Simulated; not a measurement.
## Calculated coordination and ¹⁴N quadrupole coupling for PH9N2O4

Cell: a computed structure from the Materials Project (it need not be an observed phase).

Space group P2_1/c (No. 14); a = 10.6943, b = 6.6439, c = 7.8455 Å, β = 111.10°.

| site | Wyckoff | site symmetry | x | y | z |
| --- | --- | --- | --- | --- | --- |
| H1 | 4e | 1 | 0.8358 | 0.3001 | 0.1022 |
| H5 | 4e | 1 | 0.4653 | 0.1194 | 0.3409 |
| H9 | 4e | 1 | 0.5883 | 0.9345 | 0.4024 |
| H13 | 4e | 1 | 0.8397 | 0.8700 | 0.3663 |
| H17 | 4e | 1 | 0.8106 | 0.4118 | 0.2816 |
| H21 | 4e | 1 | 0.8824 | 0.5453 | 0.1525 |
| H25 | 4e | 1 | 0.5270 | 0.0324 | 0.1865 |
| H29 | 4e | 1 | 0.6223 | 0.1802 | 0.3612 |
| H33 | 4e | 1 | 0.9675 | 0.3562 | 0.2978 |
| P | 4e | 1 | 0.7581 | 0.9032 | 0.0636 |
| N41 | 4e | 1 | 0.5510 | 0.0654 | 0.3226 |
| N45 | 4e | 1 | 0.8745 | 0.4043 | 0.2071 |
| O49 | 4e | 1 | 0.8715 | 0.7771 | 0.0344 |
| O53 | 4e | 1 | 0.6331 | 0.7737 | 0.0388 |
| O57 | 4e | 1 | 0.7276 | 0.0960 | 0.9462 |
| O61 | 4e | 1 | 0.8183 | 0.9825 | 0.2710 |

One atom of each set is listed.

Level of theory: DFT, PBE, plane waves and PAW, scalar-relativistic, 420 eV cutoff, Γ-centred 2×3×3 k-points, Fermi–Dirac smearing 0.02 eV.

Q(¹⁴N) = 20.44 mb.

Q: Rank these N sites by |C_Q|, smallest first.
A. N41: 4 H at 1.03–1.06 Å
B. N45: 4 H at 1.04–1.05 Å

A: B (0.229 MHz, η = 0.20), A (0.429 MHz, η = 0.90).

Like point charges on the first shell alone (each adding as 1/d³) would put N45 above N41: the covalent part of each bond and the atoms beyond the first shell count as well.

Timing: the run behind this (64 atoms in its input) took 1.8 min on one thread of AMD EPYC 7R43 (Zen 3). Command: `dft run input.yaml --threads 1 --pin off --max-ram 2560MiB --backend cpu --events-out ev --progress --plain --runs-dir out`. The host was shared, so the time is rough. The program was a development build.
